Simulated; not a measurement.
NiCl2

Method: PBEsol, scalar-relativistic; collinear spin; PAW, 420 eV, Γ-centred 10×10×6 mesh, 0.05 eV Gaussian smearing; PAW files: the program's generated set soft_2.

```
Ni Cl
1.0
     2.96055   -1.70881    0.00169
     2.96055    1.70881    0.00169
    -1.97976    0.00000    6.09732
Ni Cl
1 2
Direct
  0.00000 0.00000 0.00000
  0.26302 0.26302 0.78914
  0.73698 0.73698 0.21086
```

The chain of runs began from a cell as deposited in COD, expanded in volume. The relaxation changed the space group from C2/m to R-3m (read at 0.02 Å), so the results may not describe the measured structure. The database's entry of this formula in the relaxed cell's space group, R-3m, not the entry of the start, has axes of 3.483 × 3.483 × 17.400 Å and 20.31 Å³/atom (1963), the relaxed one 3.418 × 3.418 × 18.295 Å and 20.57.

Magnetic state: ferromagnetic, site spin moments Ni 1.44; Cl 0.22 μB.

The cell is relaxed to zero pressure at this level.

The cell has space group R-3m (read at 0.01 Å). In it the stress is 0.00, 0.03, 0.04, 0.00, 0.01, 0.00 GPa and the largest force component 0.002 eV/Å. Each change below starts from this cell, without further relaxation. Stress is in GPa, positive in compression, in the order xx, yy, zz, yz, xz, xy; energies are counted from the cell above.

Problem. One atom was moved along a Cartesian axis, and these forces appeared. Which atom, and about how far?
```tsv
atom	Fx (eV/Å)	Fy	Fz
Ni1	0.146	0.000	0.013
Cl2	-0.169	0.000	-0.017
Cl3	0.023	0.000	0.003
```

Solution. Atom 2 (Cl) is moved by 0.05 Å along x; the energy changes by 4.4 meV per cell.

Problem. A single strain component, atoms carried along, gave the stress 0.43, 0.46, 0.81, 0.00, 0.01, 0.00. Which component, and about how large?

Solution. An engineering strain of -1 % in zz; the energy changes by 1.6 meV per cell.

The run wasn't fully tested for a lower electronic state. Site moments are of spin, integrated over atomic spheres. The structure is built of weakly bound layers, and this functional has no dispersion term, so their spacing and all that hangs on it (volume, the soft elastic constants, low modes, dielectric constants) are poorly given. Only parallel moments were tried, so the real magnetic order may be another.

Timing: 3 timed runs behind this (inputs of 3 atoms) needed 18 to 27 s of wall time each, on 4 threads (processor not recorded). The program was a development build.
